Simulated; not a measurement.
**Energy landscape near a CaZn structure**

Method: DFT PBEsol, scalar-relativistic, plane waves, PAW.

Cutoff 420 eV; k points 10×10×10 on the computed 2-atom cell (Γ-centred); Gaussian smearing, width 0.10 eV; no spin polarisation.

Reference cell:

```xyz
2
Lattice="3.6487 0.0000 0.0000 0.0000 3.6487 0.0000 0.0000 0.0000 3.6487" Properties=species:S:1:pos:R:3 pbc="T T T"
Ca    0.0000    0.0000    0.0000
Zn    1.8243    1.8243    1.8243
```

Each variant moves atoms of this cell by the vectors given, if any (Å), and then applies a symmetric strain (tensor components, Cartesian axes). The reference cell isn't relaxed at this level. Energies are per atom at zero smearing, counted from the lowest variant. Pressure is positive in compression.

1. strain (xx yy zz yz xz xy, %) 3.32 2.57 2.57 0.28 -0.07 0.02; moves: Ca1 (0.236, -0.053, 0.063); Zn2 (-0.236, 0.053, -0.063)
2. strain (xx yy zz yz xz xy, %) -1.09 -0.47 -0.82 0.36 -1.00 -0.03; moves: Ca1 (0.024, -0.089, -0.039); Zn2 (-0.024, 0.089, 0.039)
3. no strain; moves: Zn2 (0.000, 0.000, 0.225)
4. no strain; moves: Ca1 (0.000, 0.000, 0.150)
5. no strain; moves: Zn2 (0.045, 0.000, 0.000)
6. no strain; moves: Zn2 (0.000, 0.000, 0.090)
7. no strain; moves: Ca1 (0.215, -0.296, -0.082)

```
result  ΔE (meV/atom) P (GPa) largest force (eV/Å)
     A           84.4     0.50                  0.97
     B            3.5    -0.92                  0.21
     C            0.0    -0.98                  0.10
     D           22.0     0.30                  0.49
     E           11.7    -0.77                  0.34
     F           27.7    -0.47                  0.51
     G          148.7    -1.14                  0.99
```

Q: Which variant gave which result?

A: A is 7, B is 6, C is 5, D is 2, E is 4, F is 3, G is 1.

Run times: 7 timed runs behind this (PBEsol single point; inputs of 2 atoms) took 10 to 53 s of wall time each (median 14 s), on one thread (processor not recorded). Launch command: `dft run input.yaml --threads 1 --pin off --max-ram 1331MiB --backend cpu --events-out ev --progress --plain --runs-dir out`. The program was a development build.
